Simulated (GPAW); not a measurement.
## HfS2: equation of state with LDA

HfS2:

```xyz
3
Lattice="3.6397 0.0000 0.0000 -1.8198 3.1520 0.0000 0.0000 0.0000 6.0556" Properties=species:S:1:pos:R:3 pbc="T T T"
Hf    0.0000    0.0000    0.0000
S     0.0000    2.1014    1.4294
S     1.8198    1.0507    4.6262
```

The cell is a database's computed one.

```json
{
  "Program": "GPAW 26.7.0",
  "Task": "equation of state",
  "Functional": "LDA",
  "Potentials or basis": "the program's PAW data sets (release 1.2.1) made for this functional",
  "Cutoff": "600 eV",
  "Basis": "pw",
  "k mesh": "7 × 7 × 4",
  "Occupations": "fermi-dirac, width 0.05 eV",
  "Spin": "no spin polarisation",
  "Maxiter": "150",
  "Eos scales": "[0.94, 0.96, 0.98, 1.0, 1.02, 1.04, 1.06]"
}
```

- Equilibrium volume: 22.25 Å³/atom
- Bulk modulus at fixed shape and positions: 105 GPa
- Pressure derivative of the bulk modulus: 4.1

Energy against volume, from the lowest point:
| volume (Å³/atom) | energy (meV/atom) |
| --- | --- |
| 21.768 | 3.54 |
| 22.231 | 0.00 |
| 22.694 | 2.77 |
| 23.157 | 11.23 |
| 23.620 | 24.81 |
| 24.084 | 42.98 |
| 24.547 | 65.28 |

Wall time 3.1 min on 1 thread of Intel(R) Xeon(R) Platinum 8488C (Sapphire Rapids), with other jobs on the host, peak memory 0.31 GiB.

Caveat: the cell was scaled at fixed shape and fractional positions, which overstates the stiffness of a crystal with free parameters, most of all of layers and chains. The run has no spin-orbit coupling, so splittings on Hf are missing.
